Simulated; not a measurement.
# LiBH4: a ladder of calculations

Cell of run 1: an entry of the Crystallography Open Database (COD).

```cif
data_LiBH4
_symmetry_space_group_name_H-M 'Ama2'
_symmetry_Int_Tables_number 40
_cell_length_a 6.4494
_cell_length_b 5.3070
_cell_length_c 5.2919
_cell_angle_alpha 90.000
_cell_angle_beta 90.000
_cell_angle_gamma 90.000
loop_
_atom_site_label
_atom_site_type_symbol
_atom_site_symmetry_multiplicity
_atom_site_Wyckoff_symbol
_atom_site_fract_x
_atom_site_fract_y
_atom_site_fract_z
Li Li 4 a 0.0000 0.0000 0.0000
B B 4 b 0.2500 0.2345 0.2505
H5 H 4 b 0.2500 0.2794 0.4755
H7 H 8 c 0.0962 0.8248 0.6474
H11 H 4 b 0.2500 0.0055 0.2454
```

One atom of each set is listed; the run and its k-mesh use a cell of 12 atoms with edges of 6.45, 3.75, 3.75 Å.

Relaxed positions (PBE, cell held):

Li (0.0000, 0.0000, 0.9983)
B (0.2500, 0.2335, 0.2509)
H5 (0.2500, 0.2791, 0.4747)
H7 (0.0966, 0.8229, 0.6485)
H11 (0.2500, 0.0055, 0.2452)

All runs are DFT with the program (plane waves and PAW, scalar-relativistic unless spin–orbit coupling is named, Γ-centred meshes, Fermi–Dirac smearing where given) in this cell.

Run 1: PBE, atoms as given; 420 eV, 5×7×7 k-points, smearing 0.02 eV.
Run 2: PBE, atoms relaxed; 420 eV, 5×7×7 k-points, smearing 0.02 eV.
Run 3: r2SCAN, at the relaxed atoms; 500 eV, 5×7×7 k-points, smearing 0.02 eV.
Run 4: PBE, gradients read without the response of the cores, at the relaxed atoms; 420 eV, 5×7×7 k-points, smearing 0.02 eV.
Run 5: PBEsol, at the relaxed atoms; 420 eV, 5×7×7 k-points, smearing 0.02 eV.

(1) What does each run give, and what moves the gradients most?

## Answers

(1) 

| run | B V_zz (η) | H5 V_zz (η) | H7 V_zz (η) | H11 V_zz (η) |
| --- | --- | --- | --- | --- |
| 1 | 0.24 (0.75) | 1.77 (0.12) | 1.65 (0.14) | 1.77 (0.08) |
| 2 | 0.25 (0.71) | 1.83 (0.12) | 1.70 (0.14) | 1.82 (0.07) |
| 3 | 0.25 (0.57) | 1.82 (0.12) | 1.69 (0.15) | 1.81 (0.07) |
| 4 | 0.26 (0.73) | 1.83 (0.12) | 1.70 (0.14) | 1.82 (0.07) |
| 5 | 0.25 (0.74) | 1.85 (0.12) | 1.72 (0.14) | 1.84 (0.07) |

V_zz in 10²¹ V/m²; 4 of the 5 sets of like atoms are followed. Against run 1, the gradient tensors on these sites move by at most 0.05 in run 2 (H5), 0.05 in run 3 (H5), 0.05 in run 4 (H5), 0.08 in run 5 (H5). Taken one at a time, the positions of the atoms (as given or relaxed) move the tensors on these sites by up to 0.05 (largest principal value of the change, on H5), the functional (between the two that differ most) by 0.03 (H11), the response of the cores by 0.01.

The lattice is static: at room temperature BH₄ may turn and average the couplings of its hydrogen.

Time and hardware: 5 timed runs behind this (inputs of 12 atoms) took 11 to 25 s of wall time each (median 12 s), on one thread of Intel Xeon Platinum 8259CL (Skylake/Cascade Lake). Launch command: `dft run input.yaml --threads 1 --pin off --max-ram 2560MiB --backend cpu --events-out ev --progress --plain --runs-dir out`. The hosts were shared, so the times are rough. The program was a development build.
